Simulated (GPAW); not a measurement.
Crystal: TlCl.

```
Tl Cl
1.0
     3.83400    0.00000    0.00000
     0.00000    3.83400    0.00000
     0.00000    0.00000    3.83400
Tl Cl
1 1
Direct
  0.00000 0.00000 0.00000
  0.50000 0.50000 0.50000
```

| Quantity | Value |
| --- | --- |
| Program | GPAW 26.7.0 |
| Task | relaxation of cell and atoms |
| Functional | PBEsol |
| Potentials or basis | PAW data sets generated in the run's folder for this functional |
| Cutoff | 600 eV |
| Basis | pw |
| k mesh | 7 × 7 × 7 |
| Occupations | fermi-dirac, width 0.05 eV |
| Spin | no spin polarisation |

At the start: pressure -1.5 GPa; volume 28.18 Å³/atom.

Task: How do energy, volume and symmetry change on relaxing?

Result: Over 4 steps the energy falls by 7.1 meV/atom and the volume is 26.62 Å³/atom (-5.5 %); space group Pm-3m (No. 221, to 0.05 Å).

The path:
| step | energy change (eV) | largest force (eV/Å) | pressure (GPa) | volume (Å³) |
| --- | --- | --- | --- | --- |
| 1 | 0.0000 | 0.0000 | -1.51 | 56.36 |
| 2 | -0.0027 | 0.0000 | -1.38 | 56.04 |
| 3 | -0.0140 | 0.0000 | 0.17 | 52.94 |
| 4 | -0.0142 | 0.0000 | -0.01 | 53.25 |

Final structure:
```cif
data_structure
_symmetry_space_group_name_H-M 'P 1'
_symmetry_Int_Tables_number 1
_cell_length_a 3.7621
_cell_length_b 3.7621
_cell_length_c 3.7621
_cell_angle_alpha 90.000
_cell_angle_beta 90.000
_cell_angle_gamma 90.000
_cell_volume 53.25
loop_
_atom_site_label
_atom_site_type_symbol
_atom_site_fract_x
_atom_site_fract_y
_atom_site_fract_z
_atom_site_occupancy
Tl1 Tl 0.00000 0.00000 0.00000 1
Cl1 Cl 0.50000 0.50000 0.50000 1
```

Caveat: the real-space grid changes only in steps as the cell moves.

Run time: the PBEsol cell relaxation behind this (2 atoms in its input) took 58 s of wall time on one thread of Intel Xeon at 2.7 GHz. The host was shared with other jobs.
